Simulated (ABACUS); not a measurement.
# Th (Im-3m) in ABACUS: further runs

The runs below take Th through single point, with PBE.

All numbers are computed with ABACUS 3.10.1; they aren't measurements. Logs are shortened: lines on timing, memory, paths and dates and some standing lists are left out, and cuts for length are marked.

## 1. The crystal as given

It takes space group Im-3m (No. 229, cubic). Conventional cell: a = 4.110 Å, b = 4.110 Å, c = 4.110 Å, α = 90.00°, β = 90.00°, γ = 90.00°. Th (site symmetry m-3m) is surrounded by 8 Th at 3.56 Å.

This isn't the form of Th at room conditions, which is fcc.

## 2. Single point, PBE

INPUT

```
INPUT_PARAMETERS
suffix              Th
calculation         scf
basis_type          lcao
pseudo_dir          ./
orbital_dir         ./
symmetry            1
dft_functional      pbe
ecutwfc             100
pseudo_rcut         10
nspin               1
nbands              15
ks_solver           genelpa
smearing_method     fd
smearing_sigma      0.00367493
scf_thr             1e-07
scf_nmax            100
mixing_type         broyden
mixing_beta         0.7
cal_force           1
cal_stress          1
out_mul             1
out_chg             1
out_pot             2
out_elf             1
```

STRU

```
ATOMIC_SPECIES
Th 232.0377 Th.upf

NUMERICAL_ORBITAL
Th_confined-atom_8au_3s2p3d2f.orb

LATTICE_CONSTANT
1.8897261246

LATTICE_VECTORS
-2.0550000000 2.0550000000 2.0550000000
2.0550000000 -2.0550000000 2.0550000000
2.0550000000 2.0550000000 -2.0550000000

ATOMIC_POSITIONS
Direct

Th
0.0
1
0.0000000000 0.0000000000 0.0000000000 1 1 1
```

KPT

```
K_POINTS
0
Gamma
9 9 9 0 0 0
```

Potentials or basis: PseudoDojo NC SR 0.4.1 PBE standard, unnamed-code NC actinides, DZP LCAO (the cutoffs set its grid).

Launch:

```bash
$ OMP_NUM_THREADS=1 mpirun -np 4 abacus > log
```

running log:

```text
[... set-up lines left out ...]
 LCAO ALGORITHM --------------- ION=   1  ELEC=   1--------------------------------

 Density error is 0.0202223621548
----------------------------------------------------------
     Energy           Rydberg                 eV
----------------------------------------------------------
 E_KohnSham     -346.9122380344      -4719.9831432003
 E_Harris       -348.5929917975      -4742.8509713128
 E_Fermi        1.2882407380         17.5274144323
----------------------------------------------------------

 LCAO ALGORITHM --------------- ION=   1  ELEC=   2--------------------------------

 Density error is 0.00467461808417
----------------------------------------------------------
     Energy           Rydberg                 eV
----------------------------------------------------------
 E_KohnSham     -346.9151327851      -4720.0225283046
 E_Harris       -346.8117630063      -4718.6161103117
 E_Fermi        1.2758776621         17.3592061549
----------------------------------------------------------

 LCAO ALGORITHM --------------- ION=   1  ELEC=   3--------------------------------

 Density error is 0.00170040637719
----------------------------------------------------------
     Energy           Rydberg                 eV
----------------------------------------------------------
 E_KohnSham     -346.9151498099      -4720.0227599386
 E_Harris       -346.9331373148      -4720.2674924981
 E_Fermi        1.2763150738         17.3651574475
----------------------------------------------------------

 LCAO ALGORITHM --------------- ION=   1  ELEC=   4--------------------------------

 Density error is 0.000111429373344
----------------------------------------------------------
     Energy           Rydberg                 eV
----------------------------------------------------------
 E_KohnSham     -346.9151506227      -4720.0227709974
 E_Harris       -346.9120212067      -4719.9801931085
 E_Fermi        1.2759882608         17.3607109278
----------------------------------------------------------

 LCAO ALGORITHM --------------- ION=   1  ELEC=   5--------------------------------

 Density error is 1.57713029487e-05
----------------------------------------------------------
     Energy           Rydberg                 eV
----------------------------------------------------------
 E_KohnSham     -346.9151506389      -4720.0227712178
 E_Harris       -346.9167322041      -4720.0442895163
 E_Fermi        1.2760179987         17.3611155332
----------------------------------------------------------

 LCAO ALGORITHM --------------- ION=   1  ELEC=   6--------------------------------

 Density error is 1.90238955503e-06
----------------------------------------------------------
     Energy           Rydberg                 eV
----------------------------------------------------------
 E_KohnSham     -346.9151506408      -4720.0227712438
 E_Harris       -346.9153185062      -4720.0250551693
 E_Fermi        1.2760088511         17.3609910732
----------------------------------------------------------

 LCAO ALGORITHM --------------- ION=   1  ELEC=   7--------------------------------

 Density error is 5.04728391945e-08
----------------------------------------------------------
     Energy           Rydberg                 eV
----------------------------------------------------------
 E_KohnSham     -346.9151506410      -4720.0227712459
 E_KS(sigma->0) -346.9143596717      -4720.0120095568
 E_Harris       -346.9151476098      -4720.0227300040
 E_band         -47.4619763521       -645.7533167292
 E_one_elec     -158.3485440903      -2154.4424696317
 E_Hartree      74.1708433556        1009.1460951017
 E_xc           -35.9507310275       -489.1347892397
 E_Ewald        -226.7851369403      -3085.5700840980
 E_entropy(-TS) -0.0015819385        -0.0215233781
 E_descf        0.0000000000         0.0000000000
 E_exx          0.0000000000         0.0000000000
 E_Fermi        1.2760077031         17.3609754538
----------------------------------------------------------

 charge density convergence is achieved
 final etot is -4720.0227712 eV
 EFERMI = 17.360975454 eV
The vacuum level is 17.145570044 eV

 STATE ENERGY(eV) AND OCCUPATIONS    NSPIN == 1
 1/35 kpoint (Cartesian) = 0.0000 0.0000 0.0000 (991 pws)
       1       -66.5915     0.00274348
       2       -66.5915     0.00274348
       3       -66.5803     0.00274348
       4       -66.5803     0.00274348
       5       -66.5803     0.00274348
       6       -22.3116     0.00274348
       7       0.823964     0.00274348
       8       0.823964     0.00274348
       9       0.823964     0.00274348
      10        12.7280     0.00274348
      11        18.4371    1.23348e-12
      12        18.4371    1.23348e-12
      13        18.4371    1.23348e-12
      14        18.6709    1.14906e-14
      15        18.6709    1.14906e-14

 2/35 kpoint (Cartesian) = 0.027034 -0.027034 0.0000 (988 pws)
       1       -66.5915      0.0329218
       2       -66.5915      0.0329218
       3       -66.5803      0.0329218
       4       -66.5803      0.0329218
       5       -66.5802      0.0329218
       6       -22.2912      0.0329218
       7       0.556291      0.0329218
       8       0.747722      0.0329218
       9       0.820563      0.0329218
      10        13.2279      0.0329218
      11        17.8459    2.01964e-06
      12        17.9204    4.54973e-07
      13        18.4185    2.14567e-11
      14        18.8029    9.83532e-15
      15        19.0952    2.84751e-17

 3/35 kpoint (Cartesian) = 0.054069 -0.054069 0.0000 (994 pws)
       1       -66.5916      0.0329218
       2       -66.5916      0.0329218
       3       -66.5804      0.0329218
       4       -66.5801      0.0329218
       5       -66.5798      0.0329218
       6       -22.2390      0.0329218
       7     -0.0560918      0.0329218
       8       0.560871      0.0329218
       9       0.811507      0.0329218
      10        14.2860      0.0329218
      11        17.3446      0.0191276
      12        17.4273     0.00689997
      13        18.4019    2.99087e-11
      14        19.0293    1.06329e-16
      15        19.3153    3.48400e-19

 4/35 kpoint (Cartesian) = 0.081103 -0.081103 0.0000 (989 pws)
       1       -66.5917      0.0329218
       2       -66.5916      0.0329218
       3       -66.5804      0.0329218
       4       -66.5799      0.0329218
       5       -66.5793      0.0329218
       6       -22.1788      0.0329218
       7      -0.668435      0.0329218
       8       0.358154      0.0329218
       9       0.800634      0.0329218
      10        14.7348      0.0329218
      11        16.9058      0.0329181
      12        18.0871    1.62271e-08
      13        18.4306    1.68731e-11
      14        19.1878    4.46450e-18
      15        19.4333    3.29344e-20

 5/35 kpoint (Cartesian) = 0.10814 -0.10814 0.0000 (984 pws)
       1       -66.5917      0.0329218
       2       -66.5916      0.0329218
       3       -66.5804      0.0329218
       4       -66.5797      0.0329218
       5       -66.5790      0.0329218
       6       -22.1390      0.0329218
       7       -1.03250      0.0329218
       8       0.230795      0.0329218
       9       0.793324      0.0329218
      10        14.6305      0.0329218
      11        16.6725      0.0329218
      12        18.4715    7.44350e-12
      13        18.7694    1.92242e-14
      14        19.2645    9.63946e-19
      15        19.8621    6.20696e-24

 6/35 kpoint (Cartesian) = 0.054069 -0.027034 -0.027034 (993 pws)
       1       -66.5916      0.0658436
       2       -66.5915      0.0658436
       3       -66.5803      0.0658436
       4       -66.5802      0.0658436
       5       -66.5799      0.0658436
       6       -22.2549      0.0658436
       7       0.133205      0.0658436
       8       0.655787      0.0658436
       9       0.758771      0.0658436
      10        14.0537      0.0658436
      11        17.3697      0.0300497
      12        17.5077     0.00332393
      13        18.4375    2.93468e-11
      14        18.9891    4.74652e-16
      15        19.3404    4.21885e-19

[... levels at 29 further k points ...]

 correction force for each atom along direction 1 is -1.37951e-13
 correction force for each atom along direction 2 is -2.08564e-13
 correction force for each atom along direction 3 is -5.13018e-14
------------------------------------------------------------------------------------------
 TOTAL-FORCE (eV/Angstrom)
------------------------------------------------------------------------------------------
                       Th1         0.0000000000         0.0000000000         0.0000000000
------------------------------------------------------------------------------------------

----------------------------------------------------------------
 TOTAL-STRESS (KBAR)
----------------------------------------------------------------
       -26.3392253774        -0.0000000000         0.0000000000
        -0.0000000000       -26.3392253774         0.0000000000
        -0.0000000000         0.0000000000       -26.3392253774
----------------------------------------------------------------
 TOTAL-PRESSURE: -26.339225 KBAR

 --------------------------------------------
 !FINAL_ETOT_IS -4720.0227712458890892 eV
 --------------------------------------------
```

Wall time 8.5 s (4 MPI ranks of Intel Xeon Platinum 8375C at 2.90GHz (Ice Lake), shared host); peak memory 0.44 GiB.

What came out:

```yaml
Free_energy: -4720.0228 eV
Pressure: -2.6 GPa
Band_gap_on_the_k_mesh: none (metal or under the smearing width)
```

Levels at points of the mesh, in eV from the Fermi level:
```tsv
k point	band 8	band 9	band 10	band 11	band 12	band 13	band 14	band 15
(0.00, 0.00, 0.00)	-16.54	-16.54	-4.63	1.08	1.08	1.08	1.31	1.31
```

Caveat: the atomic orbitals were generated for these runs and aren't a published set; spin-orbit coupling is left out, which moves the levels of the heavy elements; the basis of atomic orbitals isn't converged, which shifts pressures, moduli and gaps.

## 3. Single point, PBE (cell strained at random at fixed volume)

INPUT, as its differences from that of step 2:

```diff
@@ -22,4 +22 @@
 out_mul             1
-out_chg             1
-out_pot             2
-out_elf             1
```

STRU

```
ATOMIC_SPECIES
Th 232.0377 Th.upf

NUMERICAL_ORBITAL
Th_confined-atom_8au_3s2p3d2f.orb

LATTICE_CONSTANT
1.8897261246

LATTICE_VECTORS
-2.1273150000 1.9922350000 2.0968680000
2.0658080000 -1.9866250000 2.0297500000
2.1449270000 2.0042370000 -2.0912570000

ATOMIC_POSITIONS
Direct

Th
0.0
1
0.0086600000 0.0014340000 0.0119440000 1 1 1
```

KPT is that of step 2.

Potentials or basis: PseudoDojo NC SR 0.4.1 PBE standard, unnamed-code NC actinides, DZP LCAO (the cutoffs set its grid).

Launch:

```bash
$ OMP_NUM_THREADS=1 mpirun -np 4 abacus > log
```

running log:

```text
[... set-up lines left out ...]
 LCAO ALGORITHM --------------- ION=   1  ELEC=   1--------------------------------

 Density error is 0.0202953679633
----------------------------------------------------------
     Energy           Rydberg                 eV
----------------------------------------------------------
 E_KohnSham     -346.9125302379      -4719.9871188322
 E_Harris       -348.5822479031      -4742.7047931300
 E_Fermi        1.2884813106         17.5306875909
----------------------------------------------------------

 LCAO ALGORITHM --------------- ION=   1  ELEC=   2--------------------------------

 Density error is 0.00481072174421
----------------------------------------------------------
     Energy           Rydberg                 eV
----------------------------------------------------------
 E_KohnSham     -346.9153894021      -4720.0260197572
 E_Harris       -346.8128313941      -4718.6306464724
 E_Fermi        1.2759741768         17.3605193058
----------------------------------------------------------
[... 47 lines left out ...]
 Density error is 4.39367672318e-07
----------------------------------------------------------
     Energy           Rydberg                 eV
----------------------------------------------------------
 E_KohnSham     -346.9154076953      -4720.0262686495
 E_Harris       -346.9153949327      -4720.0260950050
 E_Fermi        1.2761030919         17.3622732854
----------------------------------------------------------

 LCAO ALGORITHM --------------- ION=   1  ELEC=   8--------------------------------

 Density error is 6.41933225419e-08
----------------------------------------------------------
     Energy           Rydberg                 eV
----------------------------------------------------------
 E_KohnSham     -346.9154076953      -4720.0262686496
 E_KS(sigma->0) -346.9146815850      -4720.0163894117
 E_Harris       -346.9154015962      -4720.0261856664
 E_band         -47.4597778318       -645.7234043262
 E_one_elec     -158.4183351169      -2155.3920252630
 E_Hartree      74.2077696360        1009.6485029206
 E_xc           -35.9521976023       -489.1547430135
 E_Ewald        -226.7511923914      -3085.1082448180
 E_entropy(-TS) -0.0014522207        -0.0197584758
 E_descf        0.0000000000         0.0000000000
 E_exx          0.0000000000         0.0000000000
 E_Fermi        1.2761031252         17.3622737387
----------------------------------------------------------

 charge density convergence is achieved
 final etot is -4720.0262686 eV
 EFERMI = 17.362273739 eV

 STATE ENERGY(eV) AND OCCUPATIONS    NSPIN == 1
 1/365 kpoint (Cartesian) = 0.0000 0.0000 0.0000 (993 pws)
       1       -66.5932     0.00274348
       2       -66.5812     0.00274348
       3       -66.5785     0.00274348
       4       -66.5748     0.00274348
       5       -66.5733     0.00274348
       6       -22.3112     0.00274348
       7       0.767414     0.00274348
       8       0.833475     0.00274348
       9       0.875021     0.00274348
      10        12.7294     0.00274348
      11        18.3297    1.08429e-11
      12        18.3490    7.36771e-12
      13        18.4278    1.52384e-12
      14        18.5509    1.30108e-13
      15        18.6207    3.21708e-14

 2/365 kpoint (Cartesian) = 0.00027669 0.027763 0.026892 (991 pws)
       1       -66.5932     0.00548697
       2       -66.5812     0.00548697
       3       -66.5784     0.00548697
       4       -66.5747     0.00548697
       5       -66.5733     0.00548697
       6       -22.2904     0.00548697
       7       0.555665     0.00548697
       8       0.718425     0.00548697
       9       0.846810     0.00548697
      10        13.2419     0.00548697
      11        17.7383    2.97156e-06
      12        17.9195    7.92904e-08
[... 55 lines left out ...]
 6/365 kpoint (Cartesian) = 0.026787 -0.00015641 0.027325 (984 pws)
       1       -66.5932     0.00548697
       2       -66.5812     0.00548697
       3       -66.5783     0.00548697
       4       -66.5747     0.00548697
       5       -66.5733     0.00548697
       6       -22.2892     0.00548697
       7       0.585097     0.00548697
       8       0.756920     0.00548697
       9       0.774202     0.00548697
      10        13.2312     0.00548697
      11        17.7653    1.73064e-06
      12        18.1850    3.92052e-10
      13        18.3758    8.62831e-12
      14        18.7473    5.11704e-15
      15        18.8200    1.19534e-15

[... levels at 359 further k points ...]

 correction force for each atom along direction 1 is 1.36726e-07
 correction force for each atom along direction 2 is -1.80257e-06
 correction force for each atom along direction 3 is -5.23023e-07
------------------------------------------------------------------------------------------
 TOTAL-FORCE (eV/Angstrom)
------------------------------------------------------------------------------------------
                       Th1         0.0000000000         0.0000000000         0.0000000000
------------------------------------------------------------------------------------------

----------------------------------------------------------------
 TOTAL-STRESS (KBAR)
----------------------------------------------------------------
       -17.4621668887        -1.9767755906         7.3007650111
        -1.9767755906       -37.3449198565        -0.6205520958
         7.3007650111        -0.6205520958       -22.4815209848
----------------------------------------------------------------
 TOTAL-PRESSURE: -25.762869 KBAR

 --------------------------------------------
 !FINAL_ETOT_IS -4720.0262686495907474 eV
 --------------------------------------------
```

Run time: 16 s. Hardware: 4 MPI ranks of Intel Xeon Platinum 8375C at 2.90GHz (Ice Lake), shared host; peak memory 0.52 GiB.

Results:

```yaml
Free_energy: -4720.0263 eV
Pressure: -2.6 GPa
Band_gap_on_the_k_mesh: none (metal or under the smearing width)
```

Caveat: the atomic orbitals were generated for these runs and aren't a published set; spin-orbit coupling is left out, which moves the levels of the heavy elements; the basis of atomic orbitals isn't converged, which shifts pressures, moduli and gaps.

## 4. Single point, PBE

INPUT is that of step 3.

STRU

```
ATOMIC_SPECIES
Th 232.0377 Th.upf

NUMERICAL_ORBITAL
Th_confined-atom_8au_2s1p2d1f.orb

LATTICE_CONSTANT
1.8897261246

LATTICE_VECTORS
-2.0550000000 2.0550000000 2.0550000000
2.0550000000 -2.0550000000 2.0550000000
2.0550000000 2.0550000000 -2.0550000000

ATOMIC_POSITIONS
Direct

Th
0.0
1
0.0000000000 0.0000000000 0.0000000000 1 1 1
```

KPT is that of step 3.

Potentials or basis: PseudoDojo NC SR 0.4.1 PBE standard, unnamed-code NC actinides, SZ LCAO (the cutoffs set its grid).

Launch:

```bash
$ OMP_NUM_THREADS=1 mpirun -np 4 abacus > log
```

It took 3.9 s on 4 MPI ranks of Intel Xeon Platinum 8375C at 2.90GHz (Ice Lake), shared host; peak memory 0.4 GiB.

The run converged, but some of its settings lie outside the range that counts as converged, so its numbers aren't taken as properties of the crystal.

What came out:

- Free energy: -4719.7975 eV
- Pressure: -4.3 GPa
- Band gap on the k mesh: none (metal or under the smearing width)

Caveat: the atomic orbitals were generated for these runs and aren't a published set; spin-orbit coupling is left out, which moves the levels of the heavy elements; the basis of atomic orbitals isn't converged, which shifts pressures, moduli and gaps.
